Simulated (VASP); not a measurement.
The system is TiCo3.

```
Co Ti
1.0
     3.57100    0.00000    0.00000
     0.00000    3.57100    0.00000
     0.00000    0.00000    3.57100
Co Ti
3 1
Direct
  0.50000 0.50000 0.00000
  0.50000 0.00000 0.50000
  0.00000 0.50000 0.50000
  0.00000 0.00000 0.00000
```

| Property | Result |
| --- | --- |
| Program | VASP 6.6.1 |
| Task | relaxation of cell and atoms |
| Functional | PBE |
| Potentials or basis | VASP PAW PBE potentials, release 64 (Co, Ti_sv) |
| Cutoff | 600 eV |
| k mesh | 6 × 6 × 6 |
| Occupations | fermi-dirac, width 0.05 eV |
| Spin | collinear spin, antiferromagnetic start |
| Starting moments | [2.0, -2.0, 2.0, -1.0] μB |
| Hubbard terms | Co d U = 3 eV, Ti d U = 3 eV |

At the start: pressure 14.2 GPa; volume 11.38 Å³/atom.

Problem. How do energy, volume and symmetry change on relaxing?

Solution. Over 9 steps the energy falls by 106.6 meV/atom and the volume is 12.53 Å³/atom (+10.0 %); space group P4/mmm (No. 123, to 0.05 Å); moment 2.02 μB per cell.

The path:
```csv
step,energy change (eV),largest force (eV/Å),pressure (GPa),volume (Å³)
1,0.0000,0.0000,14.25,45.54
2,-0.2879,0.0000,-4.53,52.50
3,-0.2980,0.0000,-2.34,51.38
4,-0.3812,0.0000,-1.91,51.08
5,-0.4197,0.0000,-1.29,50.73
6,-0.4249,0.0000,-0.97,50.56
7,-0.4250,0.0000,-0.91,50.54
8,-0.4259,0.0000,0.52,49.90
9,-0.4263,0.0000,0.01,50.10
```

Final structure:
```yaml
crystal:
  lattice:
    - [3.51291, 0.00000, 0.00000]
    - [0.00000, 4.06004, 0.00000]
    - [0.00000, 0.00000, 3.51291]
  atoms:
    - { symbol: Co, position: [0.50000, 0.50000, 0.00000] }
    - { symbol: Co, position: [0.50000, 0.00000, 0.50000] }
    - { symbol: Co, position: [0.00000, 0.50000, 0.50000] }
    - { symbol: Ti, position: [0.00000, 0.00000, 0.00000] }
```

Caveat: the U is typed as a test and isn't derived for this compound.

The PBE+U cell relaxation behind this (4 atoms in its input) took 13 min of wall time on one MPI rank of AMD EPYC 9R45 (Zen 5). Launch command: `mpirun -np 1 vasp_std > vasp.out`. The host was shared with other jobs, which can slow a run.
